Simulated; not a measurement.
## Two runs on ZrS

The cell is COD entry 9008781, as deposited and not checked against the literature; nothing was relaxed. It differs from other determinations. The listed cell was then made from it by scaling, straining or moving an atom.

First run: DFT, PBE, all-electron PAW with datasets made for the crystal, scalar-relativistic.

Command: `dft run input.yaml --threads 1 --pin off --max-ram 2048MiB --backend cpu --events-out ev --progress --plain --runs-dir out` The run took 3.3 s on 1 thread of AMD EPYC 9R45 96-Core Processor (Zen 5), with other jobs on the host, peak memory 0.49 GiB.

```yaml
crystal:
  lattice:
    - [0.0, 2.664375, 2.625]
    - [2.664375, 0.0, 2.625]
    - [2.664375, 2.664375, 0.0]
  atoms:
    - { symbol: Zr, position: [0.0, 0.0, 0.0] }
    - { symbol: S, position: [0.5, 0.5, 0.5] }
kpoints:
  mp_grid: { grid: [9, 9, 9] }
scf:
  occupations: { method: fermi_dirac, width: 0.03 }
hamiltonian:
  xc: pbe
  pseudopotentials: { kind: all_electron, datasets: crystal }
output:
  forces: true
  stress: true
  eigenvalues: true
  efg: { contact_densities: true }
```

Result: converged; pressure -5.10 GPa; no gap on the k mesh; 9 SCF iterations.

A second input differs as follows:

```diff
@@ -10,5 +10,6 @@
   mp_grid: { grid: [9, 9, 9] }
 scf:
-  occupations: { method: fermi_dirac, width: 0.03 }
+  occupations: { method: methfessel_paxton, width: 2.0 }
+  max_iter: 60
 hamiltonian:
   xc: pbe
```

Task: What is wrong with it, and what does the program do?

Result: The fault is a smearing of electronvolts. The run converged; energy at zero smearing +18.9 meV/atom from the first run; pressure -4.26 GPa; no gap on the k mesh; 8 SCF iterations. Such numbers aren't properties of the crystal. The log ends:
```
--- Band table (eV; the first three rows and the last of 75) ---
  k-point 0: bands = ["-34.3085", "-12.2867", "-12.2777", "-12.2777", "-0.0387", "12.1351", "12.1351", "12.1646", "14.3841", "14.3841", "14.5324", "15.0535", "15.0942", "17.3247", "22.8760", "27.4119"]
  k-point 1: bands = ["-34.3059", "-12.3185", "-12.2857", "-12.2814", "0.1051", "11.3332", "11.6346", "11.6488", "14.6416", "14.6606", "14.7661", "15.7606", "15.8229", "18.0031", "23.3306", "26.6526"]
  k-point 2: bands = ["-34.2994", "-12.4099", "-12.2932", "-12.2905", "0.4903", "9.9211", "10.8326", "10.8346", "15.1142", "15.2643", "15.3213", "17.2767", "17.3688", "19.3389", "23.6200", "25.3488"]
  k-point 74: bands = ["-34.2784", "-12.5192", "-12.3932", "-12.3725", "0.8443", "9.5625", "10.5973", "10.9828", "12.9928", "16.6866", "17.8401", "17.8795", "18.3780", "19.1135", "23.5244", "25.6388"]
  guard bands above this table: 0 of the run's 16 bands, where the rule asks 2: the bands that hold charge and the lowest empty level above them stay in the table. A level can be missing at the table's top as with no guard band: raise scf.n_extra_bands
```
